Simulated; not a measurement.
Input and command of a plane-wave DFT calculation:

```yaml
crystal:
  lattice:
    - [0.0, 0.0, -6.3938254072]
    - [3.8810974672, -6.7222580023, 0.0]
    - [-7.7621949344, 0.0, 0.0]
  atoms:
    - { symbol: Ni, position: [0.4934098499, 0.3333333333, 0.1666666667], spin: 2.0 }
    - { symbol: Ga, position: [0.5032043723, 0.8339872955, 0.167974591] }
    - { symbol: Ga, position: [0.5032043723, 0.332025409, 0.6660127045] }
    - { symbol: Ga, position: [0.5032043723, 0.8339872955, 0.6660127045] }
    - { symbol: Ga, position: [-0.0007348845, 0.1694366658, 0.3305633342] }
    - { symbol: Ga, position: [-0.0007348845, 0.6611266684, 0.3305633342] }
    - { symbol: Ga, position: [-0.0007348845, 0.1694366658, 0.8388733316] }
    - { symbol: Ga, position: [0.0034181811, 0.6666666667, 0.8333333333] }
    - { symbol: P, position: [0.1467697445, 0.3333333333, 0.1666666667] }
    - { symbol: P, position: [0.125421117, 0.8340882804, 0.1681765609] }
    - { symbol: P, position: [0.125421117, 0.3318234391, 0.6659117196] }
    - { symbol: P, position: [0.125421117, 0.8340882804, 0.6659117196] }
    - { symbol: P, position: [0.617989576, 0.1785851885, 0.3214148115] }
    - { symbol: P, position: [0.617989576, 0.642829623, 0.3214148115] }
    - { symbol: P, position: [0.617989576, 0.1785851885, 0.857170377] }
    - { symbol: P, position: [0.6267616822, 0.6666666667, 0.8333333333] }
  host:
    lattice:
      - [3.8810974672, 0.0, 0.0]
      - [-1.9405487336, 3.3611290012, 0.0]
      - [0.0, 0.0, 6.3938254072]
    atoms:
      - { symbol: Ga, position: [0.6666666667, 0.3333333333, 0.4999503395] }
      - { symbol: Ga, position: [0.3333333333, 0.6666666667, -4.96605e-05] }
      - { symbol: P, position: [0.6666666667, 0.3333333333, 0.8740496605] }
      - { symbol: P, position: [0.3333333333, 0.6666666667, 0.3740496605] }
total_charge: 1
basis:
  ecutwfc: 420
  xc_grid: 2
kpoints:
  mp_grid: { grid: [2, 2, 2], shift: [0.0, 0.0, 0.0] }
hamiltonian:
  xc: pbe
scf:
  occupations: { method: gaussian, width: 0.01 }
output:
  forces: true
  stress: false
  eigenvalues: true
  populations: true
  charged_corrections:
    defect_position: [0.50004966, 0.33333333, 0.16666667]
    epsilon: [[12.175, 0.0, 0.0], [0.0, 12.175, 0.0], [0.0, 0.0, 12.9624]]
  write_density: true
  write_potential: true
  elf: true
  volumetric_format: npy
magnetization:
  spin_polarized: true
relax:
  adjacent_minimum: "off"
  f_tol: 0.025
  max_steps: 45
```

```bash
dft run input.yaml --threads 4 --pin off --max-ram 10240MiB --backend cpu --events-out ev --progress --plain --runs-dir out
```

Processor: Arm Neoverse V1, 4 threads, on a host shared with other jobs.

Q: How long does it run, and how much memory does it take?

A: About 35 s on 4 threads of Arm Neoverse V1, on a shared host, peak memory 1 GiB. It solves 91 bands at 4 k points (the mesh reduced by the symmetry that the task leaves, which can be less than the crystal's) with about 6459 plane waves, in 49 SCF iterations over 5 ionic steps.

The relaxation kept the symmetry at the defect while a level is partly filled, so a distortion that splits the level (Jahn–Teller) was held off and may lie lower. The cell is also small for a charged defect.
